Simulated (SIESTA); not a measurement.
# CaH2O2 (Portlandite) in SIESTA: the effect of functional

The system is CaH2O2 (Portlandite).

```
Ca O H
1.0
     3.58900    0.00000    0.00000
    -1.79450    3.10817    0.00000
     0.00000    0.00000    4.91100
Ca O H
1 2 2
Direct
  0.00000 0.00000 0.00000
  0.66667 0.33333 0.23410
  0.33333 0.66667 0.76590
  0.66667 0.33333 0.42850
  0.33333 0.66667 0.57150
```

Alike in all runs:

| Property | Result |
| --- | --- |
| Program | SIESTA 5.4.2 |
| Task | band structure |
| Basis | DZP (energy shift 0.003 Ry; two zetas on semicore shells; d shell added on Ca) |
| Grid cutoff | 800 Ry |
| Energy shift | 0.003 Ry |
| k mesh | 9 × 9 × 6 |
| Occupations | fermi-dirac, width 0.05 eV |
| Spin | no spin polarisation |

```tsv
functional	potentials or basis	gap on the mesh (eV)	pressure (GPa)	largest force (eV/Å)
AM05	PseudoDojo 0.4 standard (PBEsol files)	?	?	?
BLYP	PseudoDojo 0.4 standard (PBE files)	4.37	5.7	1.46
vdW-DF-cx	PseudoDojo 0.4 standard (PBE files)	4.28	2.2	1.69
PBEsol	PseudoDojo 0.4 standard (PBEsol files)	4.10	1.1	1.72
LDA	PseudoDojo 0.4 standard (LDA files)	3.97	-1.6	1.97
```

What does the run with functional AM05 give?

gap on the mesh 4.25 eV; pressure 2.2 GPa; largest force 1.65 eV/Å.

Caveats: the basis of atomic orbitals isn't converged, which shifts pressures, moduli and gaps; the potentials were made for another functional, which shifts forces and pressure (some runs); forces of over 1 eV/Å show positions far from the minimum, so gaps and moduli don't describe the material at rest (some runs).

Wall-clock times with 5 atoms in the input: BLYP band structure, 3.1 min; AM05 band structure, 3.3 min; LDA band structure, 3.3 min; PBEsol band structure, 3.3 min; vdW-DF-cx band structure, 5 min. They ran on one thread of Intel Xeon at 2.5 GHz (Skylake/Cascade Lake). Launch command of the longest: `siesta CaH2O2.fdf > CaH2O2.out 2>&1`. This isn't a like-for-like benchmark. The hosts were shared with other jobs.
